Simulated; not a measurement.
**Deforming ZrPt**

```
CELL_PARAMETERS angstrom
3.36011 0.00000 0.00000
0.00000 3.36011 0.00000
0.00000 0.00000 3.36011
ATOMIC_POSITIONS crystal
Zr 0.50000 0.50000 0.50000
Pt 0.00000 0.00000 0.00000
```

Atoms are numbered in the order listed.

The cell is the one relaxed in the Materials Project (mp-11554), not relaxed further here; entries there can be hypothetical.

Spin–orbit coupling is left out, though it moves levels of the heavy atoms by tenths of an eV or more.

Theory: DFT, PBE, all-electron LAPW, scalar-relativistic.

Sampling and basis: a Γ-centred 10×10×10 k mesh, Fermi–Dirac smearing of 0.05 eV, basis error target 1 meV/atom, no spin polarisation.

The unchanged cell is at -0.81 GPa.

In a metal, stresses and small energies carry noise from the k mesh.

x, y and z are the Cartesian axes of the cell as listed; fractional coordinates follow a strain, and an engineering shear is twice the off-diagonal strain component.

Q: One change gave: energy change +1 meV/atom; stress change (xx, yy, zz, yz, xz, xy) -0.36, -0.36, 0.74, 0.00, 0.00, 0.00 GPa, compression positive. Which change was it?
A. atom 2 (Pt) moved by (0.1155, 0.1155, 0.1155) Å
B. z strained by -1.5 % at fixed volume
C. xy engineering shear strain of +1 %

A: B. For xy engineering shear strain of +1 %: energy change under 1 meV/atom; stress change (xx, yy, zz, yz, xz, xy) 0.02, 0.02, 0.00, 0.00, 0.00, -0.32 GPa, compression positive. For atom 2 (Pt) moved by (0.1155, 0.1155, 0.1155) Å: energy change +31 meV/atom; stress change (xx, yy, zz, yz, xz, xy) 1.97, 1.97, 1.97, 0.66, 0.66, 0.66 GPa, compression positive; change of the force on Pt2 (-0.370, -0.370, -0.370) eV/Å.

Q: What force constant does this one finite step give for Pt2 along its displacement (all its periodic images move with it)?

A: k = −ΔF·u/|u|² = 3.20 eV/Å², so the force pulls the atom back.

Cost: 4 timed runs behind this (inputs of 2 atoms) needed 38 s to 1.8 min of wall time each, on one thread of Arm Neoverse V1 or Arm Neoverse V2. Launch command: `dft run input.yaml --threads 1 --pin off --max-ram 2048MiB --backend cpu --events-out ev --progress --plain --runs-dir out`. The hosts were shared with other jobs. The program was a development build.
